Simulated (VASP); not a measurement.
# GaP: relaxation of cell and atoms with PBE+D3(BJ)

The system is GaP.

```
Ga P
1.0
     3.84172    0.00000    0.00000
    -1.92086    3.32703    0.00000
     0.00000    0.00000    6.33293
Ga P
2 2
Cartesian
  0.0000 2.2180 0.0003
  1.9209 1.1090 3.1668
  0.0000 2.2180 2.3682
  1.9209 1.1090 5.5346
```

Measurements of this composition are mostly on another form, of space group No. 216.

```
Program                : VASP 6.6.1
Task                   : relaxation of cell and atoms
Functional             : PBE
Dispersion             : D3(BJ)
Potentials or basis    : VASP PAW PBE potentials, release 64 (Ga_d, P)
Cutoff                 : 600 eV
k mesh                 : 8 × 8 × 4
Occupations            : fermi-dirac, width 0.05 eV
Spin                   : no spin polarisation
Further INCAR settings : ALGO = Normal; EDIFF = 1e-07; IBRION = 2; EDIFFG = -0.01; NSW = 60; ISIF = 3
```

* Relaxed volume: 20.17 Å³/atom
* Relaxed cell: a = 3.838 Å, b = 3.838 Å, c = 6.327 Å, α = 90.00°, β = 90.00°, γ = 120.00°
* Space group after relaxing (to 0.05 Å): P6_3mc (No. 186)
* Energy gained by relaxing: 0.0 meV/atom
* Ionic steps: 3
* Pressure after relaxing: 0.0 GPa
* Largest force after relaxing: 0.004 eV/Å
* Band gap on the k mesh: 1.38 eV, direct
* Dispersion energy per atom: -0.317 eV

Forces on the atoms (eV/Å):
```
Ga   0.000  0.000  0.004
Ga   0.000  0.000  0.004
P    0.000  0.000 -0.004
P    0.000  0.000 -0.004
```

The path:
| step | energy change (eV) | largest force (eV/Å) | pressure (GPa) | volume (Å³) |
| --- | --- | --- | --- | --- |
| 1 | 0.0000 | 0.0060 | -0.24 | 80.94 |
| 2 | -0.0002 | 0.0027 | 0.11 | 80.59 |
| 3 | -0.0002 | 0.0038 | 0.01 | 80.69 |

Final structure:
```
CELL_PARAMETERS angstrom
3.83764 0.00000 0.00000
-1.91882 3.32349 0.00000
0.00000 0.00000 6.32671
ATOMIC_POSITIONS crystal
Ga 0.33333 0.66667 0.00009
Ga 0.66667 0.33333 0.50009
P 0.33333 0.66667 0.37391
P 0.66667 0.33333 0.87391
```

Levels at points of the mesh, in eV from the valence-band top:
```tsv
k point	band 14	band 15	band 16	band 17	band 18	band 19	band 20	band 21	band 22
(0.00, 0.00, 0.00)	-1.25	-1.25	-0.19	0.00	0.00	1.38	1.87	3.65	3.65
(0.50, 0.00, 0.00)	-5.69	-4.22	-2.76	-2.48	-1.21	1.52	2.88	3.80	4.63
(0.00, 0.00, 0.50)	-4.03	-0.71	-0.71	-0.71	-0.71	2.15	2.15	4.42	4.42
(0.50, 0.00, 0.50)	-6.73	-2.19	-2.19	-2.11	-2.11	1.69	1.69	3.03	3.03
```

It took 110 s on 1 thread of Intel(R) Xeon(R) Platinum 8488C (Sapphire Rapids), with other jobs on the host, peak memory 0.26 GiB.

A k mesh can miss the band edges. As with any semilocal functional, this PBE gap is likely too small.
